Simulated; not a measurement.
KEuS2 (R-3m); total moment held at 6.6 μB.

```
K Eu S
1.0
     2.04905    1.18302    7.27373
    -2.04905    1.18302    7.27373
     0.00000   -2.36604    7.27373
K Eu S
1 1 2
Direct
  0.00000 0.00000 0.00000
  0.50000 0.50000 0.50000
  0.23536 0.23536 0.23536
  0.76464 0.76464 0.76464
```

The geometry is a measured structure from COD, held fixed and not relaxed.

Settings: PBE, 10×10×10 k mesh, Fermi–Dirac smearing of 0.05 eV. AE-PAW is all-electron PAW on datasets made for the crystal. Site moments are integrated in spheres about the atoms. Start moments (μB): Eu2 6.967, S3 -0.183, S4 -0.184.

The self-consistent cycle went as follows.

| iteration | Harris–Foulkes energy less the last (meV) | density residual (eV) | M (μB) | ∫|m| (μB) |
| --- | --- | --- | --- | --- |
| 1 | 141.572 | 9.0e-02 | 6.6000 | 6.6356 |
| 2 | 74.230 | 1.4e-02 | 6.6000 | 6.6149 |
| 3 | 7.047 | 2.3e-02 | 6.6000 | 6.6256 |
| 4 | 1.576 | 2.6e-03 | 6.6000 | 6.6090 |
| 5 | 0.022 | 2.3e-05 | 6.6000 | 6.6106 |
| 6 | -0.008 | 6.6e-05 | 6.6000 | 6.6109 |
| 7 | -0.002 | 1.8e-05 | 6.6000 | 6.6107 |
| 8 | 0.000 | 3.2e-06 | 6.6000 | 6.6105 |
| 9 | 0.000 | 3.0e-06 | 6.6000 | 6.6105 |
| 10 | 0.000 | 2.1e-07 | 6.6000 | 6.6105 |
| 11 | 0.000 | 1.5e-08 | 6.6000 | 6.6106 |

Site moments (μB): K1 0.00, Eu2 6.37, S3 0.02, S4 0.02. Cell moment 6.60 μB.

Without U a semilocal functional puts the f levels too near the Fermi level, which can change moments and the order of magnetic states; site and cell moments are spin moments. Spin–orbit coupling is left out although heavy atoms are present. With open f shells a run can end in a state that isn't the lowest. None of this fixes the real material's magnetic order: only patterns that fit the cell were computed, at zero temperature, with a functional that can overstate moments.

Timing: the run behind this (4 atoms in its input) took 78 s on 2 threads of Intel Xeon 6975P-C (Granite Rapids), with a peak memory of 2.2 GiB. Command: `dft run input.yaml --threads 2 --pin off --max-ram 6144MiB --backend cpu --events-out ev --progress --plain --runs-dir out`. The host was shared, and the program was a development build.
